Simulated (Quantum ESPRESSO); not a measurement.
SmAs under changes of volume

One of the cells (25.947 Å³/atom); the others are scaled copies at fixed shape and fractional positions:

```
Sm As
1.0
     0.00000    2.96050    2.96050
     2.96050    0.00000    2.96050
     2.96050    2.96050    0.00000
Sm As
1 1
Direct
  0.00000 0.00000 0.00000
  0.50000 0.50000 0.50000
```

| Item | Value |
| --- | --- |
| Program | Quantum ESPRESSO 7.5 |
| Functional | PBE |
| Potentials or basis | SSSP 1.3 efficiency PBE |
| Cutoff | 748 eV |
| Density cutoff | 5987 eV |
| k mesh | 8 × 8 × 8 |
| Occupations | fermi-dirac, width 0.05 eV |
| Spin | collinear spin, ferromagnetic start |
| Starting moments | [5.0, 0.0] μB |

| volume (Å³/atom) | energy over the lowest point (meV/atom) | pressure (GPa) |
| --- | --- | --- |
| 24.391 | 61.15 | 7.6 |
| 24.910 | 39.47 | 6.0 |
| 25.429 | ? | ? |
| 25.947 | 11.16 | 3.0 |
| 26.466 | 3.64 | 1.8 |
| 26.985 | 0.00 | 0.6 |

Problem. What does the run at 25.429 Å³/atom give?

Solution. Energy over the lowest point 22.96 meV/atom; pressure 4.4 GPa.

Worked out: A Birch-Murnaghan fit of order 3 (a polynomial in V^(-2/3)) to the other rows has its minimum at 27.25 Å³/atom, just outside them, with B0 = V·E''(V) = 55 GPa and B' = 3.9. It gives 22.96 meV/atom at 25.429 Å³/atom, against the run's 22.96, and -dE/dV = 4.3 GPa, against 4.4.

Energies are extrapolated to zero smearing.

Caveats: the magnetic or orbital state may not be the lowest; without U or exact exchange the f levels are misplaced, which can close gaps and shift moments and volumes.

Cost: 6 timed runs behind this (PBE single point; inputs of 2 atoms) took 3.1 to 3.4 min of wall time each (median 3.2 min), on one thread of Arm Neoverse V1. Launch command: `OMP_NUM_THREADS=1 pw.x -in pw.in > pw.out`. The hosts were shared with other jobs.
